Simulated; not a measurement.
**Calculated 17O NMR of the central transition for Sr2ScSbO6**

Cell: a computed structure from the Materials Project (it need not be an observed phase), taken as it stands.

Space group P2_1/c (No. 14); a = 5.7720, b = 5.7515, c = 9.9636 Å, β = 125.33°.

```csv
site,Wyckoff,site symmetry,x,y,z
Sr,4e,1,0.7538,0.4894,0.2510
Sc,2b,-1,0.5000,0.5000,0.5000
Sb,2c,-1,0.0000,0.0000,0.5000
O9,4e,1,0.2320,0.2272,0.4716
O13,4e,1,0.8006,0.2374,0.0267
O17,4e,1,0.7031,0.0050,0.2561
```

One atom of each set is listed.

Level of theory: DFT, PBE, plane waves and PAW, scalar-relativistic, 420 eV cutoff, Γ-centred 5×4×3 k-points, Fermi–Dirac smearing 0.02 eV.

17O has I = 5/2 and Q = -25.58 mb (Pyykkö 2018); at 28.2 T its Larmor frequency is ν₀ = 162.8 MHz. Only the quadrupole interaction is simulated: positions count from each site's isotropic chemical shift, and J coupling is left out, as are shift anisotropy and dipolar coupling, which fast spinning averages.

Question: What does the 17O spectrum (fast magic-angle spinning) show for each site?

Answer: 

| site | first shell | C_Q (MHz) | η | P_Q (MHz) | δ_QIS (ppm) | breadth (kHz) |
| --- | --- | --- | --- | --- | --- | --- |
| O9 | 1 Sb at 2.01 Å, 1 Sc at 2.10 Å, angle 165°; also 4 Sr at 2.65–3.17 Å | -4.69 | 0.07 | 4.70 | -4.99 | 1.78 |
| O13 | 1 Sb at 2.01 Å, 1 Sc at 2.10 Å, angle 165°; also 4 Sr at 2.64–3.18 Å | -4.66 | 0.08 | 4.66 | -4.92 | 1.76 |
| O17 | 1 Sb at 2.01 Å, 1 Sc at 2.10 Å, angle 163°; also 4 Sr at 2.60–3.18 Å | -4.73 | 0.10 | 4.74 | -5.09 | 1.83 |

δ_QIS = −(ν_Q²/30ν₀²)[I(I+1) − 3/4](1 + η²/3) × 10⁶ ppm with ν_Q = 3|C_Q|/[2I(2I−1)]; it falls as 1/B₀² in ppm, and the breadth as 1/B₀ in kHz.

At O9, O13 and O17 V_zz points along the line of its two bonds (within 9°) in each case.

Without spin–orbit coupling (the program notes it for Sb) the gradients can shift by some per cent, and by up to a factor of two, as the program warns.

The run behind this (20 atoms in its input) took 72 s (wall time) on one thread of Intel Xeon Platinum 8488C (Sapphire Rapids). Launch command: `dft run input.yaml --threads 1 --pin off --max-ram 2560MiB --backend cpu --events-out ev --progress --plain --runs-dir out`. The host was shared, and the program was a development build.
